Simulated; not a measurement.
TiPbO$_{3}$, DFT, PBE, PAW with the program's default frozen-core files, scalar-relativistic, run on 2 threads of Intel(R) Xeon(R) 6975P-C (Granite Rapids) on a shared host.

The geometry is COD entry 2107521, unchecked; take it as a test cell. The listed cell was then made from it by scaling, straining or moving an atom.

Command: `dft run input.yaml --threads 2 --pin off --max-ram 8192MiB --backend cpu --events-out ev --progress --plain --runs-dir out`

```yaml
crystal:
  lattice:
    - [3.8992, 0.019496, 0.019496]
    - [0.019496, 3.8992, 0.019496]
    - [0.0207495, 0.0207495, 4.1499]
  atoms:
    - { symbol: Ti, position: [0.5, 0.5, 0.5382] }
    - { symbol: Pb, position: [0.0, 0.0, 0.0] }
    - { symbol: O, position: [0.5, 0.5, 0.113] }
    - { symbol: O, position: [0.5, 0.0, 0.615] }
    - { symbol: O, position: [0.0, 0.5, 0.615] }
kpoints:
  mp_grid: { grid: [9, 9, 8] }
scf:
  occupations: { method: fermi_dirac, width: 0.03 }
hamiltonian:
  xc: pbe
  pseudopotentials: { kind: paw }
output:
  forces: true
  stress: true
  eigenvalues: true
  efg: { contact_densities: true }
```

(1) How large is the problem that the program sets up?

(2) About how long does it take, and how much memory does it use?

(3) And the same cell and mesh by all-electron PAW (datasets made for this crystal), asked for forces, stress, eigenvalues, efg, on the same hardware?

## Answers

(1) 185 irreducible k-points, 1261 plane waves at Γ, 27 bands.

(2) 7.8 s of wall time for 6 SCF iterations, with a peak of 0.7 GiB. Times on shared machines scatter by tens of per cent.

(3) 51 s, peak memory 2.7 GiB.
